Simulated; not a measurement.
Runs of the program on TiCo3. It takes space group Pm-3m (No. 221, cubic). Conventional cell: a = 3.571 Å, b = 3.571 Å, c = 3.571 Å, α = 90.00°, β = 90.00°, γ = 90.00°. Co (site symmetry 4/mmm) has 8 Co at 2.53 Å and 4 Ti at 2.53 Å as nearest neighbours. Around Ti (site symmetry m-3m) lie 12 Co at 2.53 Å.

| task | level | cutoff (eV) | points for each segment of the path | gap on the mesh (eV) | pressure (GPa) | moment (μB) |
| --- | --- | --- | --- | --- | --- | --- |
| single point | r2SCAN0 | 500 | - | none | (b) | 2.94 |
| band structure | HSE03 | 420 | 4 | none | 12.2 | 2.94 |
| single point | r2SCAN50 | 500 | - | none | 20.5 | 2.94 |
| single point | r2SCANh | 500 | - | none | (a) | 2.94 |
| single point | PBEsol0 | 420 | - | none | 4.2 | 2.94 |

Alike in all rows: potentials or basis built-in PAW; spin collinear, ferromagnetic start; cell as given; k mesh 4 × 4 × 4; smearing fermi-dirac 0.05 eV; the mesh is coarse, so values aren't converged.

Task: Fill in the values left out.

Result: (a) 8.1; (b) 13.3.

Caveats: all runs use coarse meshes; the magnetic or orbital state may not be the lowest; the PAW data sets come from PBE, with cores solved anew for the run's functional, which leaves a small shift of forces and pressure; the starting moments weren't kept; the thresholds are loose for stress; so large a pressure means that the cell lies far from this level's equilibrium, or that cutoff or potentials fall short (some runs).

A gap of «none» marks a metal or a gap under the smearing width.

Wall time of the runs with 4 atoms in the input: HSE03 band structure, 66 s; r2SCAN0 single point, 86 s; PBEsol0 single point, 3.1 min; r2SCAN50 single point, 3.4 min; r2SCANh single point, 3.5 min. They ran on one NVIDIA H100 GPU, with 2 threads of AMD EPYC 7R13 (Zen 3). Each time covers all that its run computed. The hosts were shared, so the times are rough. The program was a development build.
